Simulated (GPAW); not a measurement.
Wanted: an ASE script for a GPAW 26.7.0 run.

```yaml
Task: single point
Functional: PBE
Potentials_or_basis: GPAW PAW data sets (gpaw-data 1.2.1)
Cutoff: 450 eV
Basis: pw
k_mesh: 7 × 7 × 7
Occupations: fermi-dirac, width 0.05 eV
Spin: no spin polarisation
Maxiter: 120
Convergence: default
```

The system is AlAs.

```
As Al
1.0
     0.00000    2.83040    2.83040
     2.83040    0.00000    2.83040
     2.83040    2.83040    0.00000
As Al
1 1
Direct
  0.75000 0.75000 0.75000
  0.00000 0.00000 0.00000
```

The input as run:

run.py

```python
from ase import Atoms
from ase.dft.bandgap import bandgap
from ase.io import write
from ase.units import GPa
from gpaw import GPAW, PW

atoms = Atoms(['As', 'Al'],
              cell=[[0.0, 2.8304, 2.8304],
                    [2.8304, 0.0, 2.8304],
                    [2.8304, 2.8304, 0.0]],
              scaled_positions=[[0.75, 0.75, 0.75],
                                [0.0, 0.0, 0.0]],
              pbc=True)

calc = GPAW(mode=PW(450),
            xc='PBE',
            kpts={'size': (7, 7, 7), 'gamma': True},
            occupations={'name': 'fermi-dirac', 'width': 0.05},
            nbands=11,
            maxiter=120,
            txt='gpaw.txt')
atoms.calc = calc
energy = atoms.get_potential_energy()
forces = atoms.get_forces()
stress = atoms.get_stress()
calc.write('gs.gpw')
write('result.traj', atoms)
print(f'Energy: {energy:.6f} eV')
print('Forces (eV/A):')
print(forces.round(4))
print('Stress (GPa):', (stress / GPa).round(3))
print('Fermi level:', round(calc.get_fermi_level(), 4), 'eV')
print(f'Gap: {bandgap(calc)[0]:.4f} eV, direct: {bandgap(calc, direct=True)[0]:.4f} eV')
```

Potentials or basis: GPAW PAW data sets (gpaw-data 1.2.1), pw.

Run with:

```sh
$ OMP_NUM_THREADS=1 python run.py
```

Results of the run:

```yaml
Pressure: 2.9 GPa
Band_gap_on_the_k_mesh: 1.54 eV, indirect (least direct gap 2.06 eV)
```

Caveat: the cutoff is short for stress and forces, so pressures can be off by a GPa or more; an odd mesh through Γ misses points on the zone boundary, where band edges often lie.

Wall time 3.6 s on 1 thread of Intel(R) Xeon(R) 6975P-C (Granite Rapids) (shared host), peak memory 0.13 GiB.
